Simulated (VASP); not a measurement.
A VASP 6.6.1 single-point calculation on TlBr

INCAR

```
NBANDS = 17
NSW = 0
SIGMA = 0.02
LCHARG = .FALSE.
PREC = Accurate
GGA = PE
IVDW = 21
NELM = 120
LREAL = .FALSE.
IBRION = -1
ENCUT = 520
EDIFF = 1E-7
LASPH = .TRUE.
LWAVE = .FALSE.
ISMEAR = -1
ISIF = 2
```

KPOINTS

```
KPOINTS created by Atomic Simulation Environment
0
Gamma
6 6 6
0 0 0
```

POSCAR

```
Tl Br
 1.0000000000000000
     0.0000000000000000    3.3016900214999998    3.3016900214999998
     3.1785369836999999    0.0000000000000000    3.3016900214999998
     3.1785369836999999    3.3016900214999998    0.0000000000000000
 Tl  Br
   1   1
Cartesian
  0.0000000000000000  0.0000000000000000  0.0000000000000000
  3.1785369836999995  3.3016900215000002  3.3016900215000007
```

The recommended PBE PAW datasets give the neutral cell 20 valence electrons.

Command

```
mpirun -np 1 vasp_std
```

OSZICAR

```
N       E                     dE             d eps       ncg     rms          rms(c)
DAV:   1     0.962687675678E+02    0.96269E+02   -0.94627E+03  1052   0.100E+03
DAV:   2    -0.183146098312E+01   -0.98100E+02   -0.95144E+02  1256   0.219E+02
DAV:   3    -0.573051768820E+01   -0.38991E+01   -0.38888E+01  1209   0.377E+01
DAV:   4    -0.575496968777E+01   -0.24452E-01   -0.24449E-01  1340   0.348E+00
DAV:   5    -0.575522501603E+01   -0.25533E-03   -0.25532E-03  1312   0.348E-01    0.338E+00
DAV:   6    -0.557081528555E+01    0.18441E+00   -0.34885E-01  1157   0.263E+00    0.193E+00
DAV:   7    -0.556191467201E+01    0.89006E-02   -0.11336E-01  1081   0.136E+00    0.871E-01
DAV:   8    -0.556671847038E+01   -0.48038E-02   -0.14060E-02  1125   0.756E-01    0.156E-01
DAV:   9    -0.556666340475E+01    0.55066E-04   -0.21611E-03  1233   0.257E-01    0.485E-02
DAV:  10    -0.556686468896E+01   -0.20128E-03   -0.34453E-04  1141   0.938E-02    0.227E-02
DAV:  11    -0.556688312757E+01   -0.18439E-04   -0.64517E-05  1301   0.471E-02    0.738E-03
DAV:  12    -0.556688809220E+01   -0.49646E-05   -0.11123E-05  1086   0.185E-02    0.175E-03
DAV:  13    -0.556688845846E+01   -0.36626E-06   -0.38227E-07  1397   0.377E-03    0.109E-03
DAV:  14    -0.556688862063E+01   -0.16217E-06   -0.29471E-07  1077   0.273E-03    0.279E-04
DAV:  15    -0.556688862844E+01   -0.78098E-08   -0.93748E-09   746   0.492E-04
   1 F= -.58992167E+01 E0= -.58992167E+01  d E =-.590801E-12
```

Standard output (part)

```
POSCAR found type information on POSCAR TlBr
 POSCAR found :  2 types and       2 ions
 LDA part: xc-table for (Slater+PW92), standard interpolation
 POSCAR, INCAR and KPOINTS ok, starting setup
 WAVECAR not read
 entering main loop
 augmentation electrons   20.5527988652720
 total        electrons   20.5527988652720
 augmentation electrons   3167.78244762392
 total        electrons   3167.78244762392
 augmentation electrons   4.24578307441100
 soft         electrons   16.3070157154157
 total        electrons   20.5527987898267
 Hirshfeld-I algorithm:
 translations:           2           2           2
 H-I iteration:           1
 atom:           1  0.650069682709873       3.253277339295491E-002
 atom:           2 -0.650069682709873      -3.253277339295491E-002
 H-I iteration:           2
 atom:           1  0.674069927447344       2.400024473747109E-002
 atom:           2 -0.674069927447344      -2.400024473747109E-002
 H-I iteration:           3
 atom:           1  0.691824653159850       1.775472571250514E-002
 atom:           2 -0.691824653159850      -1.775472571250514E-002
 H-I iteration:           4
 atom:           1  0.704986690752288       1.316203759243884E-002
 atom:           2 -0.704986690752288      -1.316203759243884E-002
 H-I iteration:           5
 atom:           1  0.714759485632096       9.772794879808089E-003
 atom:           2 -0.714759485632096      -9.772794879808089E-003
 H-I iteration:           6
...
```

From OUTCAR

```
k-points           NKPTS =     30   k-points in BZ     NKDIM =     30   number of bands    NBANDS=     17

   NELECT =      20.0000    total number of electrons

   dimension x,y,z NGX =    36 NGY =   36 NGZ =   36
   dimension x,y,z NGXF=    72 NGYF=   72 NGZF=   72

  energy-cutoff  :      520.00
  volume of cell :       69.30
      direct lattice vectors                 reciprocal lattice vectors
     0.000000000  3.301690021  3.301690021    -0.157305075  0.151437596  0.151437596
     3.178536984  0.000000000  3.301690021     0.157305075 -0.151437596  0.151437596
     3.178536984  3.301690021  0.000000000     0.157305075  0.151437596 -0.151437596

 k-points in reciprocal lattice and weights: KPOINTS created by Atomic Simulation Env
   0.00000000  0.00000000  0.00000000       0.005
   0.16666667 -0.00000000 -0.00000000       0.037
   0.33333333 -0.00000000 -0.00000000       0.037
   0.50000000 -0.00000000 -0.00000000       0.019
   0.16666667  0.16666667  0.00000000       0.019
   0.33333333  0.16666667 -0.00000000       0.074
   0.50000000  0.16666667 -0.00000000       0.074
  -0.33333333  0.16666667  0.00000000       0.074
   ...

 E-fermi :   2.6167

 k-point     1 :       0.0000    0.0000    0.0000
  band No.  band energies     occupation
      1     -12.1488      2.00000
      2      -8.0548      2.00000
      3      -8.0531      2.00000
      4      -8.0510      2.00000
      5      -8.0510      2.00000
      6      -8.0352      2.00000
      7      -2.2399      2.00000
      8       0.0055      2.00000
      9       0.1661      2.00000
     10       0.1661      2.00000
     11       8.2051      0.00000
     12       8.2051      0.00000
     13       8.7866      0.00000
     14      10.0254      0.00000
     15      10.0254      0.00000
     16      10.2024      0.00000
     17      10.9406      0.00000

 k-point     2 :       0.1667   -0.0000   -0.0000
  band No.  band energies     occupation
      1     -12.1005      2.00000
      2      -8.0628      2.00000
      3      -8.0550      2.00000
      4      -8.0511      2.00000
      5      -8.0405      2.00000
      6      -8.0400      2.00000
      7      -2.6573      2.00000
      8       0.1274      2.00000
      9       0.1944      2.00000
     10       0.6383      2.00000
     11       6.6762      0.00000
     12       7.3892      0.00000
     13       7.7603      0.00000
     14       9.9049      0.00000
     15      10.5601      0.00000
     16      10.6207      0.00000
     17      12.5448      0.00000

 k-point     3 :       0.3333   -0.0000   -0.0000
  band No.  band energies     occupation
      1     -12.0002      2.00000
      2      -8.0828      2.00000
      3      -8.0778      2.00000
      4      -8.0551      2.00000
      5      -8.0250      2.00000
      6      -8.0186      2.00000
      7      -3.2494      2.00000
      8       0.2574      2.00000
      9       0.2669      2.00000
     10       1.5628      2.00000
     11       4.8686      0.00000
     12       6.3768      0.00000
     13       6.6239      0.00000
     14      10.2648      0.00000
     15      11.7541      0.00000
     16      11.7986      0.00000
     17      14.0919      0.00000

 ...

  Total       1.37522     0.46392     0.46392    -0.00000     0.00000     0.00000
  in kB      31.79447    10.72568    10.72568    -0.00000     0.00000     0.00000
  external pressure =       17.75 kB  Pullay stress =        0.00 kB

 POSITION                                       TOTAL-FORCE (eV/Angst)
 -----------------------------------------------------------------------------------
      0.00000      0.00000      0.00000         0.000000      0.000000      0.000000
      3.17854      3.30169      3.30169         0.000000      0.000000      0.000000
 -----------------------------------------------------------------------------------
    total drift:                                0.000000      0.000000      0.000000

  FREE ENERGIE OF THE ION-ELECTRON SYSTEM (eV)
  ---------------------------------------------------
  free  energy   TOTEN  =        -5.8992167039 eV

  energy  without entropy=       -5.8992167039  energy(sigma->0) =       -5.89921670
```

It converged. Results: gap between bands v and c on the k mesh 1.88 eV; least direct gap on the k mesh 1.88 eV; pressure 1.8 GPa. Band v is the last that the valence electrons fill when counted band by band, and c is the next.

On sound settings PBE gives a gap of 1.88 eV on its mesh and a pressure of 2.5 GPa for the intended cell.

The run took about 75 s on one core of a shared host (Intel Xeon Platinum 8488C) and held 0.22 GiB at most.
